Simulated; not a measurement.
**Competing spin states in Fe₃Ge**

```
Fe Ge
1.0
     5.16900    0.00000    0.00000
    -2.58450    4.47649    0.00000
     0.00000    0.00000    4.22200
Fe Ge
6 2
Direct
  0.83900 0.67800 0.25000
  0.16100 0.83900 0.75000
  0.32200 0.16100 0.25000
  0.16100 0.32200 0.75000
  0.83900 0.16100 0.25000
  0.67800 0.83900 0.75000
  0.33333 0.66667 0.25000
  0.66667 0.33333 0.75000
```

Method: PBE, PAW datasets, plane waves to 420 eV, 7×7×8 Γ-centred mesh, fermi-dirac occupations of width 0.050 eV. The atoms are fixed and numbered as listed; spin is collinear, without spin-orbit coupling.

Different starts of the self-consistent cycle ended in different solutions. Their moments in μB:

```
state   Fe1    Fe2    Fe3    Fe4    Fe5    Fe6  other atoms together  size of the net moment a cell
    A  2.00  -2.00   2.00  -2.00   2.00  -2.00                  0.00                           0.00
    B  1.89   1.86  -1.90   1.90  -1.86  -1.89                  0.00                           0.00
    C  0.00   0.00   0.00   0.00   0.00   0.00                  0.00                           0.00
    D  2.03   1.92   2.03  -2.03  -1.92  -2.03                  0.00                           0.00
    E  2.21   2.21   2.21   2.21   2.21   2.21                 -0.23                          12.91
    F  2.14   2.17   2.17   2.14  -1.66  -1.66                 -0.06                           5.23
```

Site moments are taken in small spheres that don't touch (radius about 0.4 of the atom's shortest bond), so those of the magnetic atoms read low, and they needn't add up to the net moment. State C was run without spin polarisation.

Task: Which state has the lowest energy at zero smearing, and how far up are the others?

Result: State E (parallel moments) is lowest; A (antiparallel, compensated) lies 105 meV above it, F (antiparallel, not compensated) lies 112 meV above it, D (antiparallel, compensated) lies 117 meV above it, B (antiparallel, compensated) lies 145 meV above it, C (without moments) lies 296 meV above it, all counted an atom of the cell.

Task: What does magnetism gain here?

Result: 296 meV an atom of the cell, or 395 meV for each Fe atom, against state C, which has none. In a metal like this the level decides whether moments form at all, so this is no ordering energy.

Of 5 runs begun from atoms with typed moments, each in a different pattern, 1 ended in state E: one start isn't enough to call a state the ground state.

The cell is that of a Crystallography Open Database entry, unchanged.

Caveats: only orders that fit this cell and collinear spins were tried, so the true order may need a larger cell or canted moments; atoms and cell are not relaxed, and each state would relax in its own way; the k mesh is coarse, so differences of a few meV are uncertain where a state is a metal; one start a pattern, so a lower state of the same pattern may exist; the nearest magnetic atoms form triangles, which frustrates antiparallel coupling, so the true order may be non-collinear or need another cell.
